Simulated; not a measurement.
CH2O on a (100) slab of ZnO (P6_3mc (No. 186)), 6 planes, outer planes ZnO (top) and ZnO (bottom), 1 a cell of 34.7 Å², relaxed and still whole (its atoms last):

```
CELL_PARAMETERS angstrom
6.55895 0.00000 0.00000
0.00000 5.29313 0.00000
0.00000 0.00000 25.51152
ATOMIC_POSITIONS crystal
Zn 0.50000 0.99850 0.31358
Zn 0.00000 0.99850 0.31358
O 0.50000 0.61940 0.31358
O 0.00000 0.61940 0.31358
Zn 0.75000 0.49850 0.35069
Zn 0.25000 0.49850 0.35069
O 0.75000 0.11940 0.35069
O 0.25000 0.11940 0.35069
Zn 0.75000 0.99850 0.42491
Zn 0.25000 0.99850 0.42491
O 0.75000 0.61940 0.42491
O 0.25000 0.61940 0.42491
Zn 0.00208 0.50160 0.46065
Zn 0.49809 0.49425 0.45977
O 0.00142 0.12169 0.46130
O 0.49852 0.11568 0.46228
Zn 0.99304 0.00357 0.53654
Zn 0.50482 0.99440 0.53960
O 0.00207 0.62601 0.53599
O 0.49713 0.61944 0.53343
Zn 0.25010 0.52161 0.57694
Zn 0.74759 0.47468 0.55876
O 0.24661 0.13483 0.57699
O 0.75093 0.12579 0.57141
C 0.23744 0.00542 0.63138
O 0.31194 0.76958 0.62986
H 0.33146 0.12771 0.65691
H 0.07427 0.02075 0.64220
```

The calculation used an electronic-structure code, DFT PBE, scalar-relativistic, plane waves, PAW. Settings: cutoff 420 eV, Γ-centred mesh 3×3×1 on the computed 28-atom cell, Gaussian smearing of 0.05 eV; no spin polarisation. The cell repeats along c with a dipole correction in the vacuum.

It binds with 1.00 eV a molecule against the clean slab and the free molecule (no zero-point or thermal terms); its shortest contact is C–O 1.55 Å. Take first-order desorption with no barrier to adsorption, no reaction on the face and an assumed prefactor of 10^13 s⁻¹.

Task: How long does a molecule stay at 300 K?

Result: τ = ν⁻¹·exp(E/k_BT) with k_BT = 0.0259 eV: E/k_BT = 38.7, so τ ≈ 6×10^3 s. It outlasts a purge of seconds.

Task: Where does its peak lie in a desorption experiment heated at 1 K/s?

Result: The peak obeys E/(k_B·T_p²) = (ν/β)·exp(−E/k_BT_p). Solving gives T_p ≈ 359 K (E/k_BT_p = 32.3). An error of 0.1 eV in E moves it by about 36 K, and larger molecules have larger prefactors, which lowers it.

Task: Is this physisorption or chemisorption?

Result: The tightest contact, O–Zn 1.93 Å, is 1.02 times the sum of covalent radii, and deformation and lateral interaction add up to +1.93 eV. This is chemisorption.

The clean reference is an ideal cut relaxed in this small cell. Real faces with dangling bonds reconstruct or are passivated, and a lower clean face would weaken the binding, shorten τ and lower T_p.

The molecule may also break up before it leaves, which wasn't tried.

This functional has no dispersion correction, so weak binding is underestimated.

Wall time of the runs, where recorded: PBE single point (3 runs, 4 to 28 atoms), 1.7 to 20 s each; PBE cell relaxation (4 atoms), 20 s; PBE relaxation (4 runs, 4 to 28 atoms), 17 s to 9.7 min each. They ran on 4 threads of various Arm Neoverse and Intel Xeon processors. Launch command of the longest: `dft run input.yaml --threads 4 --pin off --max-ram 10240MiB --backend cpu --events-out ev --progress --plain --runs-dir out`. Each time covers all that its run computed. The hosts were shared with other jobs. The program was a development build.
